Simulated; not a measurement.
All numbers below come from an electronic-structure code, DFT r2SCAN, scalar-relativistic, plane waves, PAW. All cells share a 500 eV cutoff and Γ-centred k meshes spaced at most 0.3 Å⁻¹ (0.19 for metals, 2π included).

Temperature and zero-point effects are left out. Only the structures computed here compete, so a lower one can exist. The k mesh leaves about 4 meV/atom of noise in metals. No run is spin-polarised.

(1) Order these relaxed structures of SnP by energy, lowest first, with the energy over the lowest of them.
A.

```
Sn P
1.0
     0.00000    2.77533    2.77533
     2.77533    0.00000    2.77533
     2.77533    2.77533    0.00000
Sn P
1 1
Cartesian
  2.7753 2.7753 2.7753
  0.0000 0.0000 0.0000
```

B.

```
Sn P
1.0
    -1.91832    1.91832    3.03922
     1.91832   -1.91832    3.03922
     1.91832    1.91832   -3.03922
Sn P
1 1
Cartesian
  0.0000 0.0000 6.0749
  0.0000 0.0000 2.6051
```

## Answers

(1) B (0 meV/atom), A (9 meV/atom).

Time and hardware: 5 of the runs behind this (r2SCAN cell relaxation; inputs of 2 to 4 atoms) took 27 s to 3.4 min of wall time each (median 54 s), on one thread of Intel Xeon 6975P-C (Granite Rapids), where recorded. Some hosts were shared with other jobs. The program was a development build.
